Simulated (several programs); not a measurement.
**What each method gives for Ta₂O₅ (Pmmm)**

A 7-atom cell of Ta₂O₅ started from a crystallographic database, relaxed with r2SCAN in the unnamed code, was computed with several methods. Space group Pmmm (No. 47), orthorhombic; conventional cell a = 3.666 Å, b = 3.857 Å, c = 6.457 Å, 13.04 Å³ an atom. Ta is surrounded by 6 O at 1.93–2.17 Å; Ta is surrounded by 6 O at 1.83–2.07 Å; O is surrounded by 3 Ta at 2.07–2.17 Å; O is surrounded by 2 Ta at 1.93 Å; O is surrounded by 2 Ta at 1.83 Å. Calculated for a static, non-magnetic cell.

```cif
data_structure
_symmetry_space_group_name_H-M 'Pmmm'
_symmetry_Int_Tables_number 47
_cell_length_a 3.6656
_cell_length_b 3.8574
_cell_length_c 6.4566
_cell_angle_alpha 90.000
_cell_angle_beta 90.000
_cell_angle_gamma 90.000
_cell_volume 91.29
loop_
_atom_site_label
_atom_site_type_symbol
_atom_site_symmetry_multiplicity
_atom_site_Wyckoff_symbol
_atom_site_fract_x
_atom_site_fract_y
_atom_site_fract_z
_atom_site_occupancy
Ta1 Ta 1 d 0.50000 0.00000 0.50000 1
Ta2 Ta 1 a 0.00000 0.00000 0.00000 1
O1 O 2 q 0.00000 0.00000 0.32034 1
O2 O 1 h 0.50000 0.50000 0.50000 1
O3 O 1 b 0.50000 0.00000 0.00000 1
O4 O 1 e 0.00000 0.50000 0.00000 1
```

Gaps and times are for a single point on this cell; volume and bulk modulus come from each method's own relaxation or energy curve at fixed shape, which is too stiff where a cell has free coordinates or axes. Times are rough, from shared hosts (Arm Neoverse V2; NVIDIA H100 80GB HBM3), and each method has its own mesh and cell size. A dagger marks a closed or tiny gap in a crystal that DFT finds insulating: a failure of the method or a wrong SCF state. A double dagger marks a value from a curve with shape and coordinates held. GFN1-xTB (tblite) treats a cluster of cells at its zone centre, which samples few k points: where these miss a band edge, the gap comes out too large for that reason alone. Gaps from k meshes are read at a limited set of points (mesh, symmetry points, PBE's band edges), so each method's own least gap may be somewhat smaller. xTB and the PM methods were fitted mostly to molecules, and can miss a solid's gap by electronvolts. Minimal bases can be far off for gaps. Times of the plane-wave rungs are withheld (a dash), since they come from other jobs, hosts and meshes; the meshes of hybrids and Hartree-Fock don't converge their gaps to the digits shown. GLLB-SC's gap includes the derivative discontinuity. d marks a direct gap, i an indirect one (no mark: not told apart), a dash a value that wasn't computed or didn't pass its checks.

```json
{"method": "light PBE (260 eV, its own mesh)", "kind": "light plane-wave", "gap (eV)": "0.37 i", "own volume (Å³/atom)": "–", "bulk modulus (GPa)": "–", "atoms computed": "7", "processor time": "2.5 s"}
{"method": "GFN1-xTB (tblite)", "kind": "tight binding", "gap (eV)": "0.18†", "own volume (Å³/atom)": "12.88‡", "bulk modulus (GPa)": "82‡", "atoms computed": "cluster", "processor time": "–"}
{"method": "PBE", "kind": "semilocal", "gap (eV)": "0.36 i", "own volume (Å³/atom)": "13.37", "bulk modulus (GPa)": "227‡", "atoms computed": "7", "processor time": "–"}
{"method": "PBE/SZV (CP2K)", "kind": "small basis", "gap (eV)": "overlap 0.27†", "own volume (Å³/atom)": "13.51‡", "bulk modulus (GPa)": "219‡", "atoms computed": "7", "processor time": "–"}
{"method": "PBE+SOC", "kind": "semilocal", "gap (eV)": "0.27 i", "own volume (Å³/atom)": "–", "bulk modulus (GPa)": "–", "atoms computed": "7", "processor time": "–"}
{"method": "PBE0", "kind": "hybrid", "gap (eV)": "2.31 i", "own volume (Å³/atom)": "–", "bulk modulus (GPa)": "–", "atoms computed": "7", "processor time": "–"}
{"method": "r2SCAN", "kind": "semilocal", "gap (eV)": "0.64 i", "own volume (Å³/atom)": "13.04", "bulk modulus (GPa)": "250‡", "atoms computed": "7", "processor time": "–"}
{"method": "HSE06", "kind": "hybrid", "gap (eV)": "1.56 i", "own volume (Å³/atom)": "–", "bulk modulus (GPa)": "–", "atoms computed": "7", "processor time": "–"}
{"method": "PBE/DZVP (CP2K)", "kind": "small basis", "gap (eV)": "0.22 i", "own volume (Å³/atom)": "13.09‡", "bulk modulus (GPa)": "231‡", "atoms computed": "7", "processor time": "–"}
{"method": "GLLB-SC (GPAW)", "kind": "model potential", "gap (eV)": "2.07", "own volume (Å³/atom)": "–", "bulk modulus (GPa)": "–", "atoms computed": "7", "processor time": "–"}
```

Against HSE06 (1.56 eV) and with closed or daggered gaps left aside, the nearest gap at the points sampled is that of GLLB-SC (GPAW) (+0.50 eV) and the farthest that of PBE/DZVP (CP2K) (-1.34 eV). HSE06 is only a yardstick of convenience, and nearness to it can be luck.

Volumes against r2SCAN's: PBE +2.5 %.

Runs without a result: GFN2-xTB (tblite) (single point), PM7 (MOPAC) (single point).

Only the rows marked +SOC include spin-orbit coupling.
